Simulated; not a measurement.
CaHCl:

```
CELL_PARAMETERS angstrom
3.85100 0.00000 0.00000
0.00000 3.85100 0.00000
0.00000 0.00000 6.86100
ATOMIC_POSITIONS crystal
Ca 0.50000 0.00000 0.85400
Ca 0.00000 0.50000 0.14600
Cl 0.50000 0.00000 0.30500
Cl 0.00000 0.50000 0.69500
H 0.50000 0.50000 0.00000
H 0.00000 0.00000 0.00000
```

Base run:

* Program: an electronic-structure code
* Functional: r2SCAN
* Potentials or basis: built-in PAW
* Cutoff: 500 eV
* Density cutoff: 2000 eV
* k mesh: 6 × 6 × 4
* Occupations: fixed
* Spin: no spin polarisation

Its results: band gap on the k mesh 4.87 eV, direct; largest force 1.210 eV/Å.

Q: The run is repeated on the same cell with these changes: functional from r2SCAN to HSE06; cutoff from 500 eV to 420 eV; density cutoff from 2000 eV to 1680 eV; level from r2scan to hse06. What comes out?

A: Band gap on the k mesh 5.72 eV, direct; largest force 1.204 eV/Å.

Caveats: the PAW data sets come from PBE, with cores solved anew for the run's functional, which leaves a small shift of forces and pressure; forces of over 1 eV/Å show positions far from the minimum, so gaps and moduli don't describe the material at rest.

Not every run made on this cell is shown here.

Wall time of the runs with 6 atoms in the input: r2SCAN band structure, 4.5 s on 2 threads; HSE06 band structure, 39 s on one NVIDIA H100 GPU, with 2 threads. They ran on 2 threads of AMD EPYC 7R13 (Zen 3), plus one NVIDIA H100 GPU for one of the runs. The times give a sense of scale, and aren't a controlled comparison. The hosts were shared, and the program was a development build.
